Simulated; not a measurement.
MoPt2:

```
Pt Mo
1.0
    -1.37400    1.95750    4.11900
     1.37400   -1.95750    4.11900
     1.37400    1.95750   -4.11900
Pt Mo
2 1
Direct
  0.35300 0.35300 0.00000
  0.64700 0.64700 0.00000
  0.00000 0.00000 0.00000
```

Program: an electronic-structure code. Alike in all runs: task band structure; potentials or basis all-electron LAPW, scalar-relativistic; no spin polarisation; cell as given; k mesh 12 × 12 × 12; smearing fermi-dirac 0.05 eV; basis error allowed 0.002 eV/atom.

**Question.** Order these runs on this cell by their pressure, lowest first.
A. level r2SCAN; cutoff (eV) 347
B. level PBEsol; cutoff (eV) 347
C. level LDA; cutoff (eV) 346

**Answer.** C (6.0 GPa), B (11.4 GPa), A (16.7 GPa).

Run times: 3 timed runs behind this (inputs of 3 atoms) needed 2.7 to 3.1 min of wall time each, on 2 threads of Arm Neoverse V2. The hosts were shared, so the times are rough. The program was a development build.
